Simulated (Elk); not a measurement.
An Elk run on Sn with settings drawn from a wide range, so not all are converged; totals and levels move with the basis, and no second program has checked them. Computed with DFT, Wu-Cohen GGA, all-electron APW+lo, Dirac cores, scalar-relativistic bands (Elk 11.2.3 with local patches). Elk's input is in atomic units.

Command: `OMP_NUM_THREADS=1 elk` The run took about 73 s on 1 thread of a shared machine.

```
tasks
  0
  110
  115

xctype
  26

rgkmax
  9

gmaxvr
  12

lmaxapw
  8

lmaxo
  8

lmaxi
  2

nrmtscf
  1

nempty
  4

epspot
  1e-06

epsengy
  0.0001

maxscl
  60

swidth
  0.008

stype
  3

lradstp
  4

mixtype
  3

hmaxvr
  4

tforce
  .true.

sppath
  './'

avec
  -3.27899100069 3.78975877082 4.08680524156
  3.27899100069 -3.78975877082 4.08680524156
  3.27899100069 3.78975877082 -4.08680524156

atoms
  1
  'Sn.in'
  1
  0.000000000000 0.000000000000 0.000000000000   0.000 0.000 0.000

ngridk
  13 13 13
```

Muffin-tin radii in the species files: Sn 2.60 bohr.

Structure from Materials Project entry mp-1056308 (possibly hypothetical), not relaxed further. The listed cell was then made from it by scaling, straining or moving an atom.

No spin–orbit coupling, which matters for the heavy atoms here.

Problem. What does the run give?

Solution. It converged; total energy -6178.3514 Ha, charge error 0.0003 e; sphere charges Sn 48.00 e; gap none; Sn core levels 1s 28987.6, 2s 4371.3, 2p1/2 4083.7, 2p3/2 3853.0, 3s 839.9, 3p1/2 723.0, 3p3/2 680.9, 3d3/2 473.9, 3d5/2 465.2, 4s 129.3 eV below the Fermi level; 15 SCF iterations.
